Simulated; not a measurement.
# HfZrC2: a trial structure relaxed

Where does HfZrC2 go from the start given, structure listed in a database for this formula (P4/mmm, No. 123)?

Program: an electronic-structure code. Level of theory: DFT PBE, scalar-relativistic, plane waves, PAW. These are calculated values, not measurements.

**1. The system as given**

It takes space group P4/mmm (No. 123, tetragonal). The conventional cell has a = 3.306 Å, b = 3.306 Å, c = 4.668 Å, α = 90.00°, β = 90.00°, γ = 90.00°. Around Zr (site symmetry 4/mmm) lie 6 C at 2.33 to 2.34 Å. Hf (site symmetry 4/mmm) is surrounded by 6 C at 2.33 to 2.34 Å. Around C (site symmetry 4/mmm) lie 2 Hf at 2.33 Å and 4 Zr at 2.34 Å. Around C (site symmetry 4/mmm) lie 2 Zr at 2.33 Å and 4 Hf at 2.34 Å.

Coordinates:

```cif
data_structure
_symmetry_space_group_name_H-M 'P 1'
_symmetry_Int_Tables_number 1
_cell_length_a 3.3063
_cell_length_b 3.3063
_cell_length_c 4.6679
_cell_angle_alpha 90.000
_cell_angle_beta 90.000
_cell_angle_gamma 90.000
_cell_volume 51.03
loop_
_atom_site_label
_atom_site_type_symbol
_atom_site_fract_x
_atom_site_fract_y
_atom_site_fract_z
_atom_site_occupancy
Zr1 Zr 0.50000 0.50000 0.50000 1
Hf1 Hf 0.00000 0.00000 0.00000 1
C1 C 0.00000 0.00000 0.50000 1
C2 C 0.50000 0.50000 0.00000 1
```

**2. Quick check of gap, pressure and forces**

Input file input.yaml:

```yaml
crystal:
  lattice:
    - [3.30629832, 0.0, 0.0]
    - [0.0, 3.30629832, 0.0]
    - [0.0, 0.0, 4.6678928]
  atoms:
    - { symbol: Zr, position: [0.5, 0.5, 0.5] }
    - { symbol: Hf, position: [0.0, 0.0, 0.0] }
    - { symbol: C, position: [0.0, 0.0, 0.5] }
    - { symbol: C, position: [0.5, 0.5, 0.0] }
basis:
  ecutwfc: 420
kpoints:
  mp_grid: { grid: [6, 6, 4] }
hamiltonian:
  xc: pbe
scf:
  occupations: { method: gaussian, width: 0.1 }
  lower_state_search: "off"
output:
  forces: true
  stress: true
  eigenvalues: true
```

Command:

```sh
dft run input.yaml --threads 1 --pin off --max-ram 2560MiB --backend cpu --events-out ev --progress --plain --runs-dir out
```

Log, shortened:

```text
[...]
SCF converged after 6 iterations
Free energy (F): -20410.643833 eV
[...]
E sigma→0 (E₀):  -20410.642307 eV
Entropy (-TS):   -0.003051 eV (-0.763 meV/atom)
Fermi energy:    17.398681 eV
[...]
--- Forces (eV/Å), atoms counted from 1 ---
  atom   1  Zr     0.00000000     0.00000000     0.00000000
  atom   2  Hf    -0.00000000     0.00000000     0.00000000
  atom   3  C     -0.00000000     0.00000000     0.00000000
  atom   4  C      0.00000000     0.00000000     0.00000000
[...]
--- Stress (GPa, compression-positive) ---
        0.767595       0.000000       0.000000
        0.000000       0.767595       0.000000
        0.000000       0.000000       1.239601
  P = ⅓ Tr σ = 0.9249 GPa (9.249 kbar)
--- Band table (eV; the first three rows and the last of 30) ---
  k-point 0: bands = ["-43.6280", "-30.5304", "-12.4214", "-12.2269", "-12.2269", "-8.6717", "-8.4473", "-8.4473", "5.6497", "6.4081", "6.4117", "6.4117", "6.4161", "6.4398", "6.4438", "6.4438", "7.1990", "15.1548", "15.6983", "17.4684", "17.4684", "18.4663", "18.4663", "18.4721", [...]
[...]
```

Run time: 2.5 s. Hardware: 1 thread of Arm Neoverse V2, shared host; peak memory 0.35 GiB.

The probe gives pressure 0.9 GPa, largest force 0.00 eV/Å, gap on this mesh none (metal). The gap decides the next run's mesh: 14×14×10 points.

**3. The relaxation**

input.yaml, as its differences from that of step 2:

```diff
@@ -13,3 +13,3 @@
 kpoints:
-  mp_grid: { grid: [6, 6, 4] }
+  mp_grid: { grid: [14, 14, 10] }
 hamiltonian:
@@ -18,3 +18,2 @@
   occupations: { method: gaussian, width: 0.1 }
-  lower_state_search: "off"
 output:
@@ -23 +22,6 @@
   eigenvalues: true
+relax:
+  adjacent_minimum: "off"
+  f_tol: 0.01
+  max_steps: 80
+  cell: { stress_tol: 0.05 }
```

Command:

```sh
dft run input.yaml --threads 1 --pin off --max-ram 2560MiB --backend cpu --events-out ev --progress --plain --runs-dir out
```

Log, shortened:

```text
Warning: RAYON_NUM_THREADS=1 ignored (pool sized by the plan → 1); use --threads N
[...]
Pseudopotentials: kind: paw
Pseudopotential: Zr, paw, valence charge 12, recommended cutoff 420 eV (normal), Zr.paw
Pseudopotential: Hf, paw, valence charge 26, recommended cutoff 420 eV (normal), Hf.paw
Pseudopotential: C, paw, valence charge 4, recommended cutoff 420 eV (normal), C.paw
Functional definition: PBE
[...]
Crystal: 4 atoms, lattice volume = 51.028 Å³
Basis set: ecut = 420 eV, 1015 PW (Γ), exchange–correlation on 48×48×64 points (8 copies of the dense FFT grid, shifted against one another)
Bands: 28, of which v1, the nominal top of the filled ones, is band 23 counted from 1 (22 counted from 0)
Symmetry: 16 space group operations
Space group: P4/mmm (ITA 123), of the structure as read, at distance tolerance 3.7e-5 Å
k-points: 216 of 1960
[...]
  atom   4  C      0.00000000     0.00000000     0.00000000
[...]
--- Stress (GPa, compression-positive) ---
        0.005132       0.000000       0.000000
        0.000000       0.005132       0.000000
        0.000000       0.000000       0.012039
  P = ⅓ Tr σ = 0.0074 GPa (0.074 kbar)
--- Band table (eV; the first three rows and the last of 216) ---
[... band rows left out ...]
[...]
--- Relaxed structure (4 steps of the walk, 4 accepted, 1 SCFs on fresh bases) ---
  F+E_penalty+E_count = -20410.62723148 eV   max|allowed force component| = 1.686e-29 eV/Å   (the final SCF, on the basis selected at the relaxed cell)
  cell:  # Å, volume = 51.2461 Å³
    - [3.3091969712315397, -4.023699060367953e-35, 0.0]
    - [-4.023699060367953e-35, 3.3091969712315397, 0.0]
    - [0.0, 0.0, 4.679672198149422]
  atoms:
    - { symbol: Zr, position: [0.5, 0.5, 0.49999999999999994] }
    - { symbol: Hf, position: [-1.2052529637699343e-36, -1.1021487279312083e-37, 0.0] }
    - { symbol: C, position: [1.0843721355452212e-36, -9.599359888433104e-38, 0.49999999999999994] }
    - { symbol: C, position: [0.5, 0.5, 0.0] }
```

It took 82 s on 1 thread of Arm Neoverse V2, shared host; peak memory 0.54 GiB.

Relaxation path:

| step | energy from step 1 (eV/cell) | largest force component (eV/Å) | pressure (GPa) | volume (Å³) |
| --- | --- | --- | --- | --- |
| 1 | 0.0000 | 0.0000 | 0.99 | 51.03 |
| 2 | 0.0003 | 0.0000 | -0.85 | 51.44 |
| 3 | -0.0005 | 0.0000 | -0.02 | 51.25 |
| 4 | -0.0005 | 0.0000 | 0.00 | 51.25 |
| 5 | -0.0008 | 0.0000 | 0.01 | 51.25 |

Step 1 is the start. Step 5 repeats the geometry before it on a plane-wave basis chosen anew for that cell, so its energy need not be comparable with the rows above.

|  | before | after | change |
| --- | --- | --- | --- |
| a (Å) | 3.306 | 3.309 | +0.1 % |
| b (Å) | 3.306 | 3.309 | +0.1 % |
| c (Å) | 4.668 | 4.680 | +0.3 % |
| volume (Å³/atom) | 12.76 | 12.81 | +0.4 % |
| shortest distance (Å) | 2.334 | 2.340 | +0.3 % |
| space group (0.01 Å) | P4/mmm | P4/mmm | same |

Forces and stress were held to the start's 16 operations: a distortion of lower symmetry was not tested.

**4. Variant: occupations.method tetrahedron, width left out**

Input file input.yaml:

```yaml
crystal:
  lattice:
    - [3.3091969712, 0.0, 0.0]
    - [0.0, 3.3091969712, 0.0]
    - [0.0, 0.0, 4.6796721981]
  atoms:
    - { symbol: Zr, position: [0.5, 0.5, 0.5] }
    - { symbol: Hf, position: [0.0, 0.0, 0.0] }
    - { symbol: C, position: [0.0, 0.0, 0.5] }
    - { symbol: C, position: [0.5, 0.5, 0.0] }
basis:
  ecutwfc: 420
kpoints:
  mp_grid: { grid: [14, 14, 10] }
hamiltonian:
  xc: pbe
scf:
  occupations: { method: tetrahedron }
output:
  forces: true
  eigenvalues: true
  stress: true
```

Command:

```sh
dft run input.yaml --threads 1 --pin off --max-ram 2560MiB --backend cpu --events-out ev --progress --plain --runs-dir out
```

Log, shortened:

```text
Warning: output.forces, output.stress, relax.cell or npt_langevin: where a Kohn–Sham band that disperses or a degenerate level is filled in part under the method tetrahedron, the forces or the stress that this run publishes need not agree with its energy (scf.occupations.method in the [...]
Warning: RAYON_NUM_THREADS=1 ignored (pool sized by the plan → 1); use --threads N
[...]
[... 5 set-up lines as earlier in the session ...]
[...]
Crystal: 4 atoms, lattice volume = 51.246 Å³
Basis set: ecut = 420 eV, 1023 PW (Γ), exchange–correlation on 48×48×64 points (8 copies of the dense FFT grid, shifted against one another)
Bands: 28, of which v1, the nominal top of the filled ones, is band 23 counted from 1 (22 counted from 0)
[... 1 set-up line as earlier in the session ...]
[...]
SCF iter   6: F=-20410.625747 eV  HF=-20410.625747 eV  |F-HF|=1.29e-8  |Δ(HF+E_count)|=   6.25e-7  Δρ=1.69e-5  dr2=8.82e-8  ethr=2.17e-10  ⟨swp⟩=4.0  Hψ=29711  notcnv=0
[...]
SCF converged after 6 iterations
Stability not checked: this state was not tested for a lower state beside it, because cold or Methfessel-Paxton smearing, or corrected tetrahedra, fill the levels in a way that the test cannot read (fill_not_monotonic; see scf.lower_state_search)
Free energy (F): -20410.625747 eV
[...]
E sigma→0 (E₀):  -20410.625747 eV
Entropy (-TS):   -0.000012 eV (-0.003 meV/atom)
Fermi energy:    17.435630 eV
[...]
--- Forces (eV/Å), atoms counted from 1 ---
  atom   1  Zr     0.00000000    -0.00000000     0.00000000
  atom   2  Hf    -0.00000000     0.00000000     0.00000000
  atom   3  C     -0.00000000     0.00000000     0.00000000
  atom   4  C      0.00000000     0.00000000     0.00000000
[...]
--- Stress (GPa, compression-positive) ---
        0.053651       0.000000       0.000000
        0.000000       0.053651       0.000000
        0.000000       0.000000      -0.032432
  P = ⅓ Tr σ = 0.0250 GPa (0.250 kbar)
--- Band table (eV; the first three rows and the last of 216) ---
[... band rows left out ...]
[...]
```

Wall time 15 s (1 thread of Arm Neoverse V2, shared host); peak memory 0.51 GiB.

```
    run     ending       energy change  pressure (GPa)  gap (eV)  force (eV/Å)  cycles  time
 step 3  converged                   0             0.0      0.00          0.00       -  82 s
variant  converged  0.0 meV/atom (σ→0)             0.0      0.00          0.00       6  15 s
```

Changing the smearing leaves the energy as it was (0.0 meV/atom).

**5. Results**

Formation energies count from the elements, computed with the same settings in runs not shown here.

```
                          quantity                                                                      value
                              cell  a = 3.309 Å, b = 3.309 Å, c = 4.680 Å, α = 90.00°, β = 90.00°, γ = 90.00°
                       space group                                                           P4/mmm (No. 123)
                            volume                                                              12.81 Å³/atom
                   gap on the mesh                                                               none (metal)
formation energy from the elements                                                             -0.885 eV/atom
```

What this shows: The space group stayed P4/mmm, and from the first guess the volume went from 12.76 to 12.81 Å³/atom. With -0.89 eV/atom it lies under the elements, which doesn't yet make it stable against other compounds of them. The runs treat Hf without spin-orbit coupling.
